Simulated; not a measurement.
# SnS (Cmcm): equation of state

The task here is to estimate one member of a computed series from the others.

The COD cell was measured well above room temperature, so it is larger than a cold one.

Program: an electronic-structure code. Level of theory: DFT PBE, scalar-relativistic, plane waves, PAW. These are calculated values, not measurements.

## The starting structure

It takes space group Cmcm (No. 63, orthorhombic). The conventional cell has a = 4.118 Å, b = 11.820 Å, c = 4.119 Å, α = 90.00°, β = 90.00°, γ = 90.00°. Sn (site symmetry m2m) has 5 S at 2.60 to 2.93 Å as nearest neighbours. S (site symmetry m2m) is surrounded by 5 Sn at 2.60 to 2.93 Å.

Structure file:

```xyz
4
Lattice="2.0592 -5.9102 0.0000 2.0592 5.9102 0.0000 0.0000 0.0000 4.1188" Properties=species:S:1:pos:R:3 pbc="T T T"
Sn    2.0592   -4.3934    1.0297
Sn    2.0592    4.3934    3.0891
S     2.0592   -1.7934    1.0297
S     2.0592    1.7934    3.0891
```

An earlier run at PBE left this cell at 25.063 Å³/atom and 0.00 GPa (10×10×8 mesh).

Volume factors to run: 0.980, 1.020, 0.960, 1.040.

Set-up of the first run:

The input, input.yaml:

```yaml
crystal:
  lattice:
    - [2.0453312868, -5.8705060732, 0.0]
    - [2.0453312868, 5.8705060732, 0.0]
    - [0.0, 0.0, 4.0911911571]
  atoms:
    - { symbol: Sn, position: [0.8716774772, 0.1283225228, 0.25] }
    - { symbol: Sn, position: [0.1283225228, 0.8716774772, 0.75] }
    - { symbol: S, position: [0.6517217726, 0.3482782274, 0.25] }
    - { symbol: S, position: [0.3482782274, 0.6517217726, 0.75] }
basis:
  ecutwfc: 420
  ecutrho_ratio: 4
kpoints:
  mp_grid: { grid: [10, 10, 8] }
hamiltonian:
  xc: pbe
scf:
  occupations: { method: gaussian, width: 0.05 }
output:
  forces: true
  stress: true
  eigenvalues: true
relax:
  f_tol: 0.01
  max_steps: 40
  cell: { stress_tol: 0.1, fix: [volume] }
```

Command:

```
> dft run input.yaml --threads 4 --pin off --max-ram 7168MiB --backend cpu --events-out ev --progress --plain --runs-dir out
```

Steps of the session up to this table: At 0.980 of the relaxed volume; Volume × 1.020; At 0.960 of the relaxed volume; Scaling the volume by 1.040.

One table of the session follows, with a row left open; its other results are not shown here.

It belongs to the step «Energy and pressure against volume». 

```
volume (Å³/atom)  energy (meV/atom)  pressure (GPa)  gap (eV)
          24.060               3.59            1.23      0.27
          24.562                  ?               ?         ?
          25.063               0.00            0.00      0.39
          25.564               0.62           -0.42      0.44
          26.066               2.31           -0.70      0.48
```

Q: Estimate the row for volume (Å³/atom) = 24.562 from the others.

Worked estimate for «energy (meV/atom)». A straight line through the neighbours (24.060, 3.59) and (25.063, 0.00) gives 3.59 + (0.00 − 3.59) × (24.562 − 24.060) / (25.063 − 24.060) = 1.79; a parabola fitted to 3 rows on both sides gives 0.99.

**Answer.** energy (meV/atom): 0.85; pressure (GPa): 0.55; gap (eV): 0.33. In «energy (meV/atom)» the line misses by +0.94 and the parabola by +0.14.

Wall times with 4 atoms in the input, where recorded: PBE fixed-volume relaxation (4 runs), 28 to 33 s each; PBE single point, 34 s. They ran on 4 threads of Arm Neoverse V2. The times give a sense of scale, and aren't a controlled comparison. The hosts were shared, so the times are rough. The program was a development build.
